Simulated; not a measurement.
CsAlH8N4: what each run costs

Cell: 28 atoms, space group P4/n, a = 7.579 Å, b = 7.579 Å, c = 5.375 Å, α = 90.00°, β = 90.00°, γ = 90.00°.

All runs are DFT with the program on 1 thread of Arm Neoverse V1 (aarch64; 8 cores open to the job, memory cap 3.0 GiB, no GPU), a shared host.

(1) Rank the runs by wall time, shortest first.
A. single point at relaxed positions, r2SCAN, 500 eV, 4×4×5 k-points, smearing 0.02 eV
B. single point, PBE, 420 eV, 4×4×5 k-points, smearing 0.02 eV
C. relaxation of the ions, PBE, 420 eV, 4×4×5 k-points, smearing 0.02 eV
D. single point at relaxed positions, HSE06, 420 eV, 2×2×3 k-points, smearing 0.02 eV

Answers

(1) B (45 s, 0.71 GiB), A (86 s, 1.3 GiB), D (3.6 min, 2.6 GiB), C (5.2 min, 0.7 GiB).
